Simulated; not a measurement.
Crystal: CaAs2Pd2.

```
CELL_PARAMETERS angstrom
-2.15490 2.15490 5.11336
2.15490 -2.15490 5.11336
2.15490 2.15490 -5.11336
ATOMIC_POSITIONS crystal
Pd 0.25000 0.75000 0.50000
Pd 0.75000 0.25000 0.50000
As 0.62025 0.62025 0.00000
As 0.37975 0.37975 0.00000
Ca 0.00000 0.00000 0.00000
```

The cell is a database's computed one.

Base run:

```yaml
Program: an electronic-structure code
Functional: LDA
Potentials_or_basis: built-in PAW
Cutoff: 420 eV
Density_cutoff: 1680 eV
k_mesh: 7 × 7 × 7
Occupations: fermi-dirac, width 0.05 eV
Spin: spin-orbit coupling, no magnetisation
```

Its results: band gap on the k mesh none (metal or under the smearing width); pressure -5.7 GPa; largest force 0.390 eV/Å.

Problem. The run is repeated on the same cell with these changes: functional from LDA to PBEsol. What comes out?

Solution. Band gap on the k mesh none (metal or under the smearing width); pressure -2.7 GPa; largest force 0.254 eV/Å.

PBEsol binds less tightly than LDA, so the same cell stands under more pressure.

Caveats: the PAW data sets come from PBE, with cores solved anew for the run's functional, which leaves a small shift of forces and pressure.

Not every run made on this cell is shown here.

Wall time of the runs with 5 atoms in the input: LDA band structure with spin-orbit coupling, 81 s; PBEsol band structure with spin-orbit coupling, 82 s. They ran on 2 threads of AMD EPYC 9R45 (Zen 5). The times give a sense of scale, and aren't a controlled comparison. The hosts were shared with other jobs. The program was a development build.
